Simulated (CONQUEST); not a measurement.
SnS under changes of volume

One of the cells (24.863 Å³/atom); the others are scaled copies at fixed shape and fractional positions:

```
CELL_PARAMETERS angstrom
4.14800 0.00000 0.00000
0.00000 4.17700 0.00000
0.00000 0.00000 11.48000
ATOMIC_POSITIONS crystal
Sn 0.00000 0.75000 0.12000
Sn 0.50000 0.75000 0.62000
Sn 0.00000 0.25000 0.88000
Sn 0.50000 0.25000 0.38000
S 0.00000 0.75000 0.34900
S 0.50000 0.75000 0.84900
S 0.00000 0.25000 0.65100
S 0.50000 0.25000 0.15100
```

Measurements of this composition are mostly on another form, of space group No. 62.

* Program: CONQUEST 1.3
* Functional: PBE
* Potentials or basis: PseudoDojo NC PBE, SZ, grid of 40 × 40 × 108 points
* k mesh: 7 × 7 × 3
* Occupations: fermi-dirac, width 0.05 eV
* Spin: no spin polarisation

```csv
volume (Å³/atom),energy over the lowest point (meV/atom),pressure (GPa),gap on the mesh (eV),largest force (eV/Å)
23.371,?,?,?,?
23.869,76.94,9.0,0.56,0.944
24.366,51.94,7.1,0.63,0.763
24.863,32.13,5.6,0.69,0.609
25.360,16.88,4.1,0.75,0.514
25.858,6.36,2.7,0.81,0.423
26.355,0.00,1.4,0.86,0.323
```

Task: What does the run at 23.371 Å³/atom give?

Result: Energy over the lowest point 108.43 meV/atom; pressure 11.2 GPa; gap on the mesh 0.48 eV; largest force 1.137 eV/Å.

Worked out: A Birch-Murnaghan fit of order 3 (a polynomial in V^(-2/3)) to the other rows has its minimum at 26.90 Å³/atom, just outside them, with B0 = V·E''(V) = 66 GPa (rough, since the energies scatter) at fixed shape and positions, which overstates the stiffness. It gives 107.30 meV/atom at 23.371 Å³/atom, against the run's 108.43, and -dE/dV = 10.7 GPa, against 11.2. A straight line through the other rows of the gap, of slope 3.03 eV per unit of ln V, extrapolates to 0.50 eV, against the run's 0.48.

Energies are extrapolated to zero smearing.

Caveats: the atomic basis is small; spin-orbit coupling is left out, which moves the levels of the heavy elements; an odd mesh through Γ misses points on the zone boundary, where band edges often lie; the cell was measured hot, at 905 K; the basis of atomic orbitals isn't converged, which shifts pressures, moduli and gaps; forces of over 1 eV/Å show positions far from the minimum, so gaps and moduli don't describe the material at rest (some runs).

Cost: 7 timed runs behind this (PBE equation of state) needed 19 to 20 s of wall time each (median 20 s), on one thread of Intel Xeon Platinum 8488C (Sapphire Rapids). Launch command: `OMP_NUM_THREADS=1 Conquest`. The hosts were shared, so the times are rough.
